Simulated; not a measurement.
Deforming Pa

```
Pa
1.0
    -1.97000    1.97000    1.62200
     1.97000   -1.97000    1.62200
     1.97000    1.97000   -1.62200
Pa
1
Direct
  0.00000 0.00000 0.00000
```

The cell is COD entry 1537782, as deposited and not checked against the literature; nothing was relaxed.

Where the f shell is localised, expect the real compound to differ from this run without U.

No spin–orbit coupling, which matters for the heavy atoms here.

Computed with an electronic-structure code, DFT, PBE, all-electron LAPW, scalar-relativistic.

Numerical set-up: a Γ-centred 13×13×13 k mesh, Fermi–Dirac smearing of 0.05 eV, basis error target 0.5 meV/atom, no spin polarisation.

The unchanged cell is at -1.39 GPa, so energy changes include a term −P ΔV where the volume moves.

In a metal, stresses and small energies carry noise from the k mesh.

x, y and z are the Cartesian axes of the cell as listed; fractional coordinates follow a strain, and an engineering shear is twice the off-diagonal strain component.

Q: With this change (xy engineering shear strain of -2 %), what becomes of the energy and stress?

A: Energy change +1 meV/atom; stress change (xx, yy, zz, yz, xz, xy) 0.06, 0.06, -0.05, 0.00, 0.00, 0.79 GPa, compression positive.

Q: With this change (x and y strained by -1 %, z held), what becomes of the energy and stress?

A: Energy change +2 meV/atom; stress change (xx, yy, zz, yz, xz, xy) 2.34, 2.34, 0.71, 0.00, 0.00, 0.00 GPa, compression positive.

Cost: 3 timed runs behind this took 10 to 20 s of wall time each, on one thread of AMD EPYC 9R45 (Zen 5), where recorded. Some hosts were shared, so the times are rough. The program was a development build.
